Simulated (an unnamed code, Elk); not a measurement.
Cd (P6_3/mmc): two all-electron programs compared

```
Cd
1.0
     2.97887    0.00000    0.00000
    -1.48944    2.57978    0.00000
     0.00000    0.00000    5.61765
Cd
2
Direct
  0.33333 0.66667 0.25000
  0.66667 0.33333 0.75000
```

Cell and positions are as listed in the database, not relaxed. Both programs use LDA, scalar-relativistic bands, a 10×10×6 mesh for the density and a 20×20×8 mesh for the levels. Elk 11.2.3 with local patches: APW+lo, RKmax 7.5, extra and conduction local orbitals on the fine mesh. The unnamed code: LAPW with a basis error target of 1 meV/atom.

(1) How do the interband spectra along x compare, as means of ε₂ over windows of 3 eV (independent particles; Gaussian lines of σ = 0.15 eV in the unnamed code, Lorentzian lines of half width 0.14 eV in Elk)?

Answers

(1) 

```
window (eV)   Elk  unnamed  unnamed/Elk
     3 to 6  1.26    0.80        0.64
     6 to 9  0.38    0.28        0.75
    9 to 12  1.02    1.04        1.01
   12 to 15  0.83    0.81        0.99
   15 to 18  0.96    0.98        1.02
   18 to 21  0.61    0.60        0.98
   21 to 24  0.82    0.84        1.02
```

Lorentzian tails move some weight between windows, most of all next to a gap or a strong peak.

Known limits: filled d bands lie too high at this level, so their transitions start too early; these sums move with the mesh, by several per cent and more for small sheets; Fermi surface not resolved by the mesh.

Wall times with 2 atoms in the input: LDA band structure in the unnamed code, 2 min on one thread of Intel Xeon Platinum 8375C (Ice Lake). Each time covers all that its run computed. The hosts were shared, so the times are rough. The unnamed code was a development build.
